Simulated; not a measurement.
## YPd3, one cell by several methods

```yaml
crystal:
  lattice:
    - [4.06800, 0.02034, 0.02034]
    - [0.02034, 4.06800, 0.02034]
    - [0.02034, 0.02034, 4.06800]
  atoms:
    - { symbol: Y, position: [0.00000, 0.00000, 0.00000] }
    - { symbol: Pd, position: [0.00000, 0.50000, 0.50000] }
    - { symbol: Pd, position: [0.50000, 0.00000, 0.50000] }
    - { symbol: Pd, position: [0.50000, 0.50000, 0.00000] }
```

Atom numbers follow the list: Y1, Pd2, Pd3, Pd4.

The conventional cell has a = 5.724 Å, b = 5.724 Å, c = 7.116 Å, α = 90.00°, β = 90.00°, γ = 120.00°. Y (atom 1) has 12 Pd at 2.86 to 2.89 Å as nearest neighbours. Pd (atom 2) has 4 Y at 2.86 to 2.89 Å and 8 Pd at 2.86 to 2.89 Å as nearest neighbours.

The cell comes from COD entry 1522384, which wasn't checked; take it as a given geometry. The listed cell was then made from it by scaling, straining or moving an atom.

Spin polarisation is left out, and whether a magnetic state lies lower isn't shown here.

All numbers are computed: DFT, LDA, PAW with the program's default frozen-core files, scalar-relativistic; DFT, LDA, all-electron LAPW, scalar-relativistic.

For PAW: a Γ-centred 8×8×8 k mesh, Fermi–Dirac smearing of 0.05 eV, cutoff 420 eV, no spin polarisation; the PAW files were made with PBE, and the program remakes their frozen cores for this functional. LAPW targets a basis error of 1 meV/atom. The runs share mesh, smearing and spin set-up. Plane-wave (PAW) pressures include the program's estimate of the Pulay term.

Stress and pressure are positive in compression.

The change that made this cell: equal xy, yz and zx engineering shear strains of +1 %.

PAW results:

```tsv
quantity	PAW
pressure (GPa)	-5.70
stress yz (GPa)	-0.73
stress xz (GPa)	-0.73
stress xy (GPa)	-0.73
```

Q: What does LAPW (all electrons) give for the same quantities?

A: 
```csv
quantity,LAPW
pressure (GPa),-5.71
stress yz (GPa),-0.73
stress xz (GPa),-0.73
stress xy (GPa),-0.73
```

Run times: of two timed runs behind this (inputs of 4 atoms), the shorter took 8.8 s of wall time and the longer 1.9 min, on one thread of Arm Neoverse V2. Launch command: `dft run input.yaml --threads 1 --pin off --max-ram 4096MiB --backend cpu --events-out ev --progress --plain --runs-dir out`. The hosts were shared with other jobs. The program was a development build.
